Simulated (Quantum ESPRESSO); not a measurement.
Runs of Quantum ESPRESSO 7.5 on SnSeS. Symmetry: P3m1, No. 156, trigonal system. Conventional cell: a = 3.760 Å, b = 3.760 Å, c = 6.364 Å, α = 90.00°, β = 90.00°, γ = 120.00°. Sn (site symmetry 3m) has 3 S at 2.61 Å and 3 Se at 2.69 Å as nearest neighbours. Around Se (site symmetry 3m) lie 3 Sn at 2.69 Å. S (site symmetry 3m) is surrounded by 3 Sn at 2.61 Å. The cell comes from a database or a generator and needn't be the stable form of this composition.

```tsv
task	level	potentials or basis	form of the LDA correlation	gap on the mesh (eV)	pressure (GPa)	V0 of scaled cells (Å³/atom)	B0 (GPa)	largest force (eV/Å)
equation of state	LDA	GBRV 1.5 LDA	PZ81	-	-	(a)	(b)	-
band structure	PBEsol	GBRV 1.5 PBEsol	-	0.92	-0.8	-	-	0.05
single point	PBEsol	GBRV 1.5 PBEsol	-	0.92	-0.8	-	-	0.05
band structure	LDA	GBRV 1.5 LDA	PZ81	0.84	-2.3	-	-	0.07
equation of state	PBEsol	GBRV 1.5 PBEsol	-	-	-	25.70	69	-
```

Alike in all rows: no spin polarisation; cell as given; k mesh 8 × 8 × 4; cutoff (eV) 925; smearing fermi-dirac 0.05 eV.

Estimate the missing entries.

(a) 25.12; (b) 73.

Caveats: spin-orbit coupling is left out, which moves the levels of the heavy elements (some runs); this functional lacks dispersion, which binds the layers, so the pressure and a relaxed spacing across them are unreliable (some runs); the cell was scaled at fixed shape and fractional positions, which overstates the stiffness of a crystal with free parameters, most of all of layers and chains (some runs); some levels on the path didn't converge (some runs).

A k mesh can miss the band edges, and the runs leave out spin-orbit coupling on Se, Sn.

Wall-clock times with 3 atoms in the input: PBEsol single point, 49 s; PBEsol band structure, 2.7 min; LDA band structure, 2.9 min; PBEsol equation of state, 5.7 min; LDA equation of state, 5.8 min. They ran on 2 MPI ranks of Arm Neoverse V1. Launch command of the longest: `OMP_NUM_THREADS=1 mpirun -n 2 pw.x -nk 2 -in pw.in > pw.out`. Each time covers all that its run computed. The hosts were shared with other jobs.
